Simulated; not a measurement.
VS2:

```
V S
1.0
     3.26967    0.00000    0.00000
    -1.63483    2.83161    0.00000
     0.00000    0.00000    5.93307
V S
1 2
Direct
  0.00000 0.00000 0.00000
  0.33333 0.66667 0.23938
  0.66667 0.33333 0.76062
```

The cell is a database's computed one.

Base run:

```yaml
Program: an electronic-structure code
Functional: PBE
Potentials_or_basis: all-electron LAPW, scalar-relativistic
Cutoff: 242 eV (chosen from the basis error)
Basis_error_allowed: 0.002 eV/atom
k_mesh: 9 × 9 × 5
Occupations: gaussian, width 0.022 eV
Spin: collinear spin, ferromagnetic start
Starting_moments: "[2.0, 0.0, 0.0] μB"
```

Its results: band gap on the k mesh none (metal or under the smearing width); pressure -0.6 GPa; net moment 0.76 μB per cell; site moments V +0.77; S -0.04 μB; largest force 0.163 eV/Å.

Problem. The run is repeated on the same cell with these changes: functional from PBE to RPBE; occupations from gaussian, width 0.022 eV to gaussian, width 0.05 eV. What comes out?

Solution. Band gap on the k mesh none (metal or under the smearing width); pressure 2.3 GPa; net moment 0.78 μB per cell; site moments V +0.82; S -0.05 μB; largest force 0.251 eV/Å.

Caveats: this functional lacks dispersion, which binds the layers, so the pressure and a relaxed spacing across them are unreliable.

Wall time of the runs with 3 atoms in the input: PBE single point, 9.6 s; RPBE single point, 11 s. They ran on 4 threads of Intel Xeon Platinum 8259CL (Skylake/Cascade Lake). Launch command: `dft run input.yaml --threads 4 --pin off --max-ram 12288MiB --backend cpu --events-out ev --progress --plain --runs-dir out`. Each time covers all that its run computed. The hosts were shared, and the program was a development build.
